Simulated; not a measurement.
# How much do the gradients of SnH8N2Cl6 depend on the method?

Cell: a COD entry, its atoms then relaxed with PBE in this cell.

```cif
data_SnH8N2Cl6
_symmetry_space_group_name_H-M 'Fm-3m'
_symmetry_Int_Tables_number 225
_cell_length_a 10.0640
_cell_length_b 10.0640
_cell_length_c 10.0640
_cell_angle_alpha 90.000
_cell_angle_beta 90.000
_cell_angle_gamma 90.000
loop_
_atom_site_label
_atom_site_type_symbol
_atom_site_symmetry_multiplicity
_atom_site_Wyckoff_symbol
_atom_site_fract_x
_atom_site_fract_y
_atom_site_fract_z
Sn Sn 4 a 0.0000 0.0000 0.0000
H H 32 f 0.3092 0.3092 0.3092
N N 8 c 0.2500 0.2500 0.2500
Cl Cl 24 e 0.5000 0.2449 0.5000
```

One atom of each set is listed; the run and its k-mesh use a cell of 17 atoms with edges of 7.12, 7.12, 7.12 Å.

First run. Level of theory: DFT, PBE, plane waves and PAW, scalar-relativistic, 420 eV cutoff, Γ-centred 5×5×5 k-points, Fermi–Dirac smearing 0.02 eV.

```json
{"site": "H", "V_zz (10²¹ V/m²)": "3.04", "η": "0.00"}
{"site": "Cl", "V_zz (10²¹ V/m²)": "17.01", "η": "0.00"}
```

Second run. The same atoms and settings, except that the functional is r2SCAN and the cutoff is 500 eV.

Problem. What does the second run give?

Solution. 

```
site   V_zz     η  change of V_zz
   H   2.97  0.00           -0.07
  Cl  16.43  0.00           -0.58
```

The largest change of V_zz is on Cl, from 17.01 to 16.43. In per cent, |V_zz| changes by -2 on H, -3 on Cl (all sites that start above 0.5). Sites without a gradient aren't listed.

Without spin–orbit coupling (the program notes it for Sn) the gradients can shift by some per cent, and by up to a factor of two, as the program warns. The lattice is static: at room temperature ammonium may turn and average the couplings of its hydrogen.
For the second run: The largest force is 0.3 eV/Å, so the atoms aren't at the calculated equilibrium and relaxing them would move these values.

Cost: of two timed runs behind this (inputs of 17 atoms), the shorter needed 11 s of wall time and the longer 12 s, on one thread of AMD EPYC 9R45 (Zen 5). Launch command: `dft run input.yaml --threads 1 --pin off --max-ram 2560MiB --backend cpu --events-out ev --progress --plain --runs-dir out`. The hosts were shared with other jobs. The program was a development build.
